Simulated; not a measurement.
**MgO under changes of volume**

One of the cells (11.804 Å³/atom); the others are scaled copies at fixed shape and fractional positions:

```
CELL_PARAMETERS angstrom
3.30779 0.00000 0.00000
-1.65389 2.86463 0.00000
0.00000 0.00000 4.98288
ATOMIC_POSITIONS crystal
Mg 0.66667 0.33333 0.50216
Mg 0.33333 0.66667 0.00216
O 0.66667 0.33333 0.90244
O 0.33333 0.66667 0.40244
```

Measurements of this composition are mostly on another form, of space group No. 225.

```yaml
Program: an electronic-structure code
Functional: r2SCAN
Potentials_or_basis: all-electron LAPW, scalar-relativistic
Cutoff: 333 eV (chosen from the basis error)
Basis_error_allowed: 0.002 eV/atom
k_mesh: 9 × 9 × 6
Occupations: fermi-dirac, width 0.05 eV
Spin: no spin polarisation
```

```csv
volume (Å³/atom),energy over the lowest point (meV/atom),pressure (GPa),gap on the mesh (eV),largest force (eV/Å)
11.096,15.60,8.1,4.51,0.040
11.332,6.04,4.9,4.38,0.017
11.568,0.97,2.0,4.26,0.005
11.804,0.00,-0.6,4.15,0.025
12.040,?,?,?,?
12.276,8.71,-5.1,3.92,0.062
12.512,17.76,-7.1,3.82,0.078
```

**Question.** What does the run at 12.040 Å³/atom give?

**Answer.** Energy over the lowest point 2.69 meV/atom; pressure -3.0 GPa; gap on the mesh 4.03 eV; largest force 0.044 eV/Å.

Worked out: A Birch-Murnaghan fit of order 3 (a polynomial in V^(-2/3)) to the other rows has its minimum at 11.75 Å³/atom with B0 = V·E''(V) = 127 GPa and B' = 4.0 at fixed shape and positions, which overstates the stiffness. It gives 2.69 meV/atom at 12.040 Å³/atom, against the run's 2.69, and -dE/dV = -3.0 GPa, against -3.0. A straight line through the other rows of the gap, of slope -5.74 eV per unit of ln V (its deformation potential), gives 4.04 eV, against the run's 4.03.

Energies are extrapolated to zero smearing.

Caveats: an odd mesh through Γ misses points on the zone boundary, where band edges often lie.

Cost: 7 timed runs behind this (r2SCAN single point; inputs of 4 atoms) took 12 to 14 s of wall time each (median 13 s), on 2 threads of AMD EPYC 7R43 (Zen 3). Launch command: `dft run input.yaml --threads 2 --pin off --max-ram 6144MiB --backend cpu --events-out ev --progress --plain --runs-dir out`. The hosts were shared with other jobs. The program was a development build.
